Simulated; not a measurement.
**Pt: the effect of functional**

The system is Pt.

```
Pt
1.0
     2.76067    0.00000    0.00000
    -1.38033    2.39081    0.00000
     0.00000    0.00000    4.79213
Pt
2
Direct
  0.33333 0.66667 0.25000
  0.66667 0.33333 0.75000
```

This isn't the form of Pt at room conditions, which is fcc.

Alike in all runs:

```yaml
Program: an electronic-structure code
Task: band structure
Potentials_or_basis: all-electron LAPW, scalar-relativistic
Cutoff: 273 eV (chosen from the basis error)
Basis_error_allowed: 0.001 eV/atom
k_mesh: 11 × 11 × 6
Occupations: fermi-dirac, width 0.05 eV
Spin: no spin polarisation
```

One run gave: pressure -15.6 GPa. Which functional did it use?
A. r2SCAN
B. PBEsol
C. LDA

C.

```tsv
functional	pressure (GPa)
PBEsol	-10.7
LDA	-15.6
r2SCAN	-6.2
```

Time and hardware: 3 timed runs behind this (inputs of 2 atoms) took 49 to 61 s of wall time each, on one thread of Arm Neoverse V1. The hosts were shared, and the program was a development build.
